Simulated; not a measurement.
**Magnetic states of HfCo**

```
CELL_PARAMETERS angstrom
6.32800 0.00000 0.00000
0.00000 3.16400 0.00000
0.00000 0.00000 3.16400
ATOMIC_POSITIONS crystal
Hf 0.25000 0.50000 0.50000
Co 0.00000 0.00000 0.00000
Hf 0.75000 0.50000 0.50000
Co 0.50000 0.00000 0.00000
```

All energies were calculated with an electronic-structure code (PBE; 420 eV; 5×10×10 Γ-centred mesh; fermi-dirac occupations of width 0.050 eV). The atoms are fixed and numbered as listed; spin is collinear, without spin-orbit coupling.

The cycle has several fixed points for this cell. Moments (μB):

| state | Co2 | Co4 | other atoms together | size of the net moment a cell |
| --- | --- | --- | --- | --- |
| A | 0.94 | 0.94 | -0.11 | 1.60 |
| B | 0.81 | -0.81 | 0.00 | 0.00 |
| C | 0.00 | 0.00 | 0.00 | 0.00 |

Site moments are taken in small spheres that don't touch (radius about 0.4 of the atom's shortest bond), so those of the magnetic atoms read low, and they needn't add up to the net moment. State C was run without spin polarisation.

Question: Rank the states by energy at zero smearing.

Answer: State A (parallel moments) is lowest; B (antiparallel, compensated) lies 17.6 meV above it, C (without moments) lies 24 meV above it, all counted an atom of the cell.

Question: How much does the cell gain by forming moments?

Answer: 24 meV an atom of the cell, or 49 meV for each Co atom, against state C, which has none. In a metal like this the level decides whether moments form at all, so this is no ordering energy.

The cell is that of a Crystallography Open Database entry, unchanged but doubled along one cell vector so that moments can oppose.

Caveats: only orders that fit this cell and collinear spins were tried, so the true order may need a larger cell or canted moments; atoms and cell are not relaxed, and each state would relax in its own way; the k mesh is coarse, so differences of a few meV are uncertain where a state is a metal; one start a pattern, so a lower state of the same pattern may exist.
